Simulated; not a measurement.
A plane-wave DFT run (scalar-relativistic PAW potentials unless the input names others): input and command.

```yaml
crystal:
  lattice:
    - [3.4040124103, 0.0, 0.0]
    - [0.0, 3.4040124103, 0.0]
    - [0.0, 0.0, 12.0044786156]
  atoms:
    - { symbol: Nb, position: [0.5, 0.5, 0.9999850936] }
    - { symbol: Nb, position: [0.5, 0.0, 0.2499850936] }
    - { symbol: Nb, position: [0.0, 0.0, 0.4999850936] }
    - { symbol: Nb, position: [0.0, 0.5, 0.7499850936] }
    - { symbol: As, position: [0.0, 0.0, 0.9160149064] }
    - { symbol: As, position: [0.0, 0.5, 0.1660149064] }
    - { symbol: As, position: [0.5, 0.5, 0.4160149064] }
    - { symbol: As, position: [0.5, 0.0, 0.6660149064] }
basis:
  ecutwfc: 420
kpoints:
  mp_grid: { grid: [10, 10, 4] }
hamiltonian:
  xc: pbe
scf:
  occupations: { method: gaussian, width: 0.001 }
  mixing: { preconditioner: ldos }
output:
  forces: true
  eigenvalues: true
  stress: true
```

```bash
dft run input.yaml --threads 1 --pin off --max-ram 2560MiB --backend cpu --events-out ev --progress --plain --runs-dir out
```

Abridged log:
```
Basis set: ecut = 420 eV, 2717 PW (Γ), exchange–correlation on 48×48×162 points (8 copies of the dense FFT grid, shifted against one another)
Bands: 68, of which v1, the nominal top of the filled ones, is band 56 counted from 1 (55 counted from 0)
Symmetry: 16 space group operations
k-points: 63 of 400 (time reversal used)
SCF iter   1: F=—  HF=-37639.097798 eV  |F-HF|=—  |Δ(HF+E_count)|=         —  Δρ=7.70e-3  dr2=6.13e-2  ethr=1.77e-3  ⟨swp⟩=6.2  Hψ=16205  notcnv=0  defer=22
SCF iter   2: F=—  HF=-37639.113516 eV  |F-HF|=—  |Δ(HF+E_count)|=   1.57e-2  Δρ=5.16e-3  dr2=6.61e-2  ethr=5.47e-5  ⟨swp⟩=3.0  Hψ=8000  notcnv=0  defer=375
SCF iter   3: F=—  HF=-37639.097011 eV  |F-HF|=—  |Δ(HF+E_count)|=   1.65e-2  Δρ=1.73e-3  dr2=7.93e-3  ethr=5.47e-5  ⟨swp⟩=3.3  Hψ=7368  notcnv=0  defer=375
SCF iter   4: F=—  HF=-37639.094779 eV  |F-HF|=—  |Δ(HF+E_count)|=   2.23e-3  Δρ=3.30e-4  dr2=2.27e-4  ethr=7.08e-6  ⟨swp⟩=2.3  Hψ=5580  notcnv=0  defer=249
automatic band count: iteration 4 solves 66 bands in place of 68: the levels show a gap, and the empty bands left out lie too high to hold charge; the band table lists the bands solved (type scf.n_extra_bands for more)
SCF iter   5: F=—  HF=-37639.094704 eV  |F-HF|=—  |Δ(HF+E_count)|=   7.48e-5  Δρ=4.85e-5  dr2=3.63e-6  ethr=2.03e-7  ⟨swp⟩=3.0  Hψ=7265  notcnv=0  defer=249
SCF iter   6: F=—  HF=-37639.094748 eV  |F-HF|=—  |Δ(HF+E_count)|=   4.41e-5  Δρ=9.29e-6  dr2=7.59e-8  ethr=8.93e-11  ⟨swp⟩=7.1  Hψ=18936  notcnv=0
SCF iter   7: F=-37639.094748 eV  HF=-37639.094748 eV  |F-HF|=4.66e-10  |Δ(HF+E_count)|=   1.48e-8  Δρ=1.37e-6  dr2=9.95e-10  ethr=6.78e-11  ⟨swp⟩=2.0  Hψ=13677  notcnv=0
SCF 1 converged in 7 iterations: F = -37639.094748 eV  dr2 = 9.95e-10
SCF converged after 7 iterations
Free energy (F): -37639.094748 eV
Harris-Foulkes:  -37639.094748 eV  (|F-HF|=4.66e-10)
Internal energy: -37639.094748 eV  (E = F + TS)
E sigma→0 (E₀):  -37639.094748 eV
Fermi energy:    16.368159 eV
--- Forces (eV/Å), atoms counted from 1 ---
  atom   1  Nb     0.00000000     0.00000000     0.00248711
  atom   2  Nb     0.00000000     0.00000000     0.00248711
  atom   3  Nb     0.00000000     0.00000000     0.00248711
  atom   4  Nb     0.00000000     0.00000000     0.00248711
  atom   5  As     0.00000000     0.00000000    -0.00249151
  atom   6  As     0.00000000     0.00000000    -0.00249151
  atom   7  As     0.00000000     0.00000000    -0.00249151
  atom   8  As     0.00000000     0.00000000    -0.00249151
--- Stress (GPa, compression-positive) ---
        6.178197       0.000000       0.000000
        0.000000       6.178197       0.000000
        0.000000       0.000000      -0.143676
  P = ⅓ Tr σ = 4.0709 GPa (40.709 kbar)
```

Apart from outputs, empty bands and the relaxation, which only the reference makes, the input differs from a reference run on usual settings in scf.occupations.width: 0.1 → 0.001; scf.mixing.preconditioner: not typed → "ldos". The reference, at the same geometry, ended its own course with pressure 4.08 GPa, largest force 0.000 eV/Å, no gap on the mesh. This run converged in 7 SCF iterations with an energy at zero smearing 0.03 meV/atom below the reference's, pressure 4.07 GPa, largest force 0.002 eV/Å, no gap on the mesh. Its k mesh, for so narrow a smearing in a metal, is looser than usual, yet energy, pressure and forces hardly moved.

It took 31 s on 1 thread of Intel(R) Xeon(R) 6975P-C (Granite Rapids), with other jobs on the host, peak memory 0.67 GiB.